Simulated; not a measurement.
# BPO4 under changes of volume

One of the cells (10.384 Å³/atom); the others are scaled copies at fixed shape and fractional positions:

```xyz
6
Lattice="-2.1660 2.1660 3.3200 2.1660 -2.1660 3.3200 2.1660 2.1660 -3.3200" Properties=species:S:1:pos:R:3 pbc="T T T"
P     0.0000    0.0000    0.0000
O     3.2057    0.5978   -0.8698
O     1.5682    1.0397    4.1898
O    -1.0397    1.5682    2.4502
O     0.5978    1.1263    0.8698
B     0.0000    2.1660    1.6600
```

* Program: an electronic-structure code
* Functional: PBE
* Potentials or basis: built-in PAW
* Cutoff: 420 eV (not typed: the program's choice for these potentials)
* k mesh: 9 × 9 × 9
* Occupations: fermi-dirac, width 0.05 eV
* Spin: no spin polarisation

```csv
volume (Å³/atom),energy over the lowest point (meV/atom),pressure (GPa),gap on the mesh (eV),largest force (eV/Å)
9.761,?,?,?,?
9.969,44.18,18.6,7.89,1.542
10.176,23.60,13.2,7.70,1.401
10.384,9.82,8.2,7.50,1.333
10.592,2.13,3.7,7.31,1.331
10.799,0.00,-0.3,7.11,1.380
11.007,2.84,-4.0,6.92,1.463
```

Task: What does the run at 9.761 Å³/atom give?

Result: Energy over the lowest point 72.20 meV/atom; pressure 24.7 GPa; gap on the mesh 8.07 eV; largest force 1.757 eV/Å.

Worked out: A Birch-Murnaghan fit of order 3 (a polynomial in V^(-2/3)) to the other rows has its minimum at 10.78 Å³/atom with B0 = V·E''(V) = 201 GPa and B' = 4.5 at fixed shape and positions, which overstates the stiffness. It gives 72.44 meV/atom at 9.761 Å³/atom, against the run's 72.20, and -dE/dV = 24.9 GPa, against 24.7. A straight line through the other rows of the gap, of slope -9.82 eV per unit of ln V, extrapolates to 8.10 eV, against the run's 8.07.

Energies are extrapolated to zero smearing.

Caveats: odd divisions of the mesh miss points on the zone boundary, where band edges often lie, so the gap on the mesh can be too wide; forces of over 1 eV/Å show positions far from the minimum, so gaps and moduli don't describe the material at rest.

A mesh can miss the band edges.

Cost: 7 timed runs behind this (PBE single point; inputs of 6 atoms) took 8 to 13 s of wall time each (median 12 s), on 2 threads of Intel Xeon at 2.7 GHz. Launch command: `dft run input.yaml --threads 2 --pin off --max-ram 5120MiB --backend cpu --events-out ev --progress --plain --runs-dir out`. The hosts were shared with other jobs. The program was a development build.
